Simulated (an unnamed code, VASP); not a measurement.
One calculation of HfS, two programs

The input INCAR:

```
PREC = Accurate
ENCUT = 520
EDIFF = 1E-7
ISMEAR = 0
SIGMA = 0.1
LREAL = F
LASPH = T
NELM = 100
ALGO = Normal
ISIF = 2
LWAVE = F
LCHARG = F
GGA = PE
NBANDS = 15
```

Contents of KPOINTS:

```
Automatic mesh
0
Gamma
  15 15 12
```

The input POSCAR:

```
HfS
1.0
    3.3938620984      0.0000000000      0.0000000000
   -1.6969310492      2.9391707941      0.0000000000
    0.0000000000      0.0000000000      3.7466460405
Hf S
1 1
Direct
    0.0000000000      0.0000000000      0.0000000000
    0.6666666700      0.3333333300      0.5000000000
```

Input for the unnamed code:

```yaml
crystal:
  lattice:
    - [3.3938620984, 0.0, 0.0]
    - [-1.6969310492, 2.9391707941, 0.0]
    - [0.0, 0.0, 3.7466460405]
  atoms:
    - { symbol: Hf, position: [0.0, 0.0, 0.0] }
    - { symbol: S, position: [0.66666667, 0.33333333, 0.5] }
basis:
  ecutwfc: 420
kpoints:
  mp_grid: { grid: [15, 15, 12] }
hamiltonian:
  xc: pbe
scf:
  occupations: { method: gaussian, width: 0.1 }
output:
  forces: true
  stress: true
  eigenvalues: true
```

Alike in both runs: task single point; functional PBE; k mesh 15 × 15 × 12; occupations gaussian, width 0.1 eV; no spin polarisation.

```csv
,VASP,unnamed code
version,VASP 6.6.1,unnamed code
potentials or method,"VASP PAW PBE potentials, release 64 (Hf_pv, S)","scalar-relativistic, plane waves, PAW"
plane-wave cutoff (eV),520,420
valence electrons in the cell,16,32
```

|  | VASP | unnamed code | unnamed code less VASP |
| --- | --- | --- | --- |
| gap on the k mesh at the Fermi level (eV) | none | none | - |
| pressure (GPa) | -10.9 | -10.2 | +0.71 |
| largest component of the traceless stress (GPa) | 8.01 | 7.91 | -0.098 |

A gap of «none» marks a metal or a gap that the smearing closes. With one functional, cell and mesh, what is left measures potentials, basis and numerics. The two sets of potentials don't hold the same shells in valence.

The runs have no spin-orbit coupling, so splittings on Hf are missing.
